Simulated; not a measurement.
## KYS$_{2}$: frozen-core PAW against all-electron methods

```xyz
4
Lattice="2.0223 1.1676 7.3135 -2.0223 1.1676 7.3135 0.0000 -2.3352 7.3135" Properties=species:S:1:pos:R:3 pbc="T T T"
K     0.0000    0.0000   10.9703
Y     0.0000    0.0000    0.0000
S     0.0000    0.0000   16.1093
S     0.0000    0.0000    5.8312
```

Atoms are numbered in the order listed.

The cell is the one relaxed in the Materials Project (mp-1006888), not relaxed further here; entries there can be hypothetical.

Levels of theory: DFT, r2SCAN, PAW with the program's default frozen-core files, scalar-relativistic; DFT, r2SCAN, all-electron LAPW, scalar-relativistic.

For PAW: a Γ-centred 9×9×9 k mesh, Fermi–Dirac smearing of 0.01 eV, cutoff 500 eV, no spin polarisation; the PAW files were made with PBE, and the program remakes their frozen cores for this functional. LAPW targets a basis error of 1 meV/atom. The runs share mesh, smearing and spin set-up. Plane-wave (PAW) pressures include the program's estimate of the Pulay term.

Stress and pressure are positive in compression.

Levels count from the top of the valence band.

PAW results:

```tsv
quantity	PAW
pressure (GPa)	-0.02
stress xx (GPa)	-0.04
stress zz (GPa)	0.02
band gap (eV)	2.749
highest filled level at H2 (eV)	-1.091
lowest empty level at H2 (eV)	4.119
highest filled level at Γ (eV)	0.000
lowest empty level at Γ (eV)	3.950
highest filled level at F (eV)	-0.707
lowest empty level at F (eV)	2.749
```

**Question.** What does all-electron LAPW give for the same quantities?

**Answer.** 
```
                       quantity    LAPW
                 pressure (GPa)   -0.03
                stress xx (GPa)   -0.05
                stress zz (GPa)    0.00
                  band gap (eV)   2.751
highest filled level at H2 (eV)  -1.091
  lowest empty level at H2 (eV)   4.120
 highest filled level at Γ (eV)   0.000
   lowest empty level at Γ (eV)   3.951
 highest filled level at F (eV)  -0.707
   lowest empty level at F (eV)   2.751
```

Cost: of two timed runs behind this (inputs of 4 atoms), the shorter took 56 s of wall time and the longer 96 s, on one thread of Arm Neoverse V2. Launch command: `dft run input.yaml --threads 1 --pin off --max-ram 4096MiB --backend cpu --events-out ev --progress --plain --runs-dir out`. The hosts were shared, and the program was a development build.
